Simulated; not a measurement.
## Two states of VClO

```yaml
crystal:
  lattice:
    - [3.80557, 0.00000, 0.00000]
    - [0.00000, 3.32233, 0.00000]
    - [0.00000, 0.00000, 7.96352]
  atoms:
    - { symbol: V, position: [0.00000, 0.50000, 0.11480] }
    - { symbol: V, position: [0.50000, 0.00000, 0.88520] }
    - { symbol: Cl, position: [0.00000, 0.00000, 0.32790] }
    - { symbol: Cl, position: [0.50000, 0.50000, 0.67210] }
    - { symbol: O, position: [0.00000, 0.00000, 0.95420] }
    - { symbol: O, position: [0.50000, 0.50000, 0.04580] }
```

The numbers come from plane-wave PAW DFT: PBE, with U_eff = 2.78 eV on V d (all-electron-ortho-atomic projectors), 420 eV, 5×5×3 (shifted by 0.5, 0, 0 steps) k points, gaussian occupations (width 0.1383 eV). Nothing was relaxed.

State A: V1 up, V2 up (collinear spin). State B: V1 up, V2 down (collinear spin).

Q: Which state is lower, and how do they differ?

A: State A is lower by 3.5 meV an atom at zero smearing.

```tsv
state	free energy (meV/atom)	largest moment in a small sphere (μB)	net moment (μB/cell)	gap on mesh (eV)	pressure (GPa)	largest force (eV/Å)
A	0.0	1.54	4.00	1.44	3.0	0.18
B	3.5	1.52	0.00	1.50	3.0	0.17
```

Origin: a database entry at a rescaled volume. Caveats: an odd or shifted mesh can miss the band edges, so this level's true gap may be smaller.

Run times: of two timed runs behind this (inputs of 6 atoms), the shorter took 41 s of wall time and the longer 42 s, on one thread (processor not recorded). The program was a development build.
